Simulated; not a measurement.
CuPd:

```xyz
2
Lattice="1.3546 0.7821 4.2190 -1.3546 0.7821 4.2190 0.0000 -1.5641 4.2190" Properties=species:S:1:pos:R:3 pbc="T T T"
Pd    0.0000    0.0000    6.3284
Cu    0.0000    0.0000    0.0000
```

The cell comes from a database or a generator and needn't be the stable form of this composition.

Base run:

| Property | Result |
| --- | --- |
| Program | unnamed code |
| Functional | PBEsol |
| Potentials or basis | all-electron LAPW, scalar-relativistic |
| Cutoff | 286 eV |
| Density cutoff | 1145 eV |
| Basis error allowed | 0.001 eV/atom |
| k mesh | 11 × 11 × 11 |
| Occupations | fermi-dirac, width 0.05 eV |
| Spin | no spin polarisation |

Its results: pressure -4.0 GPa.

**Question.** The run is repeated on the same cell with these changes: functional from PBEsol to LDA. What comes out?

**Answer.** Pressure -9.9 GPa.

LDA binds more tightly than PBEsol, so the same cell stands under less pressure.

Not every run made on this cell is shown here.

Wall times with 2 atoms in the input: PBEsol single point, 42 s on one thread of AMD EPYC 7R43 (Zen 3); LDA band structure, 67 s on one thread of Intel Xeon at 2.7 GHz. This isn't a like-for-like benchmark. The hosts were shared, and the program was a development build.
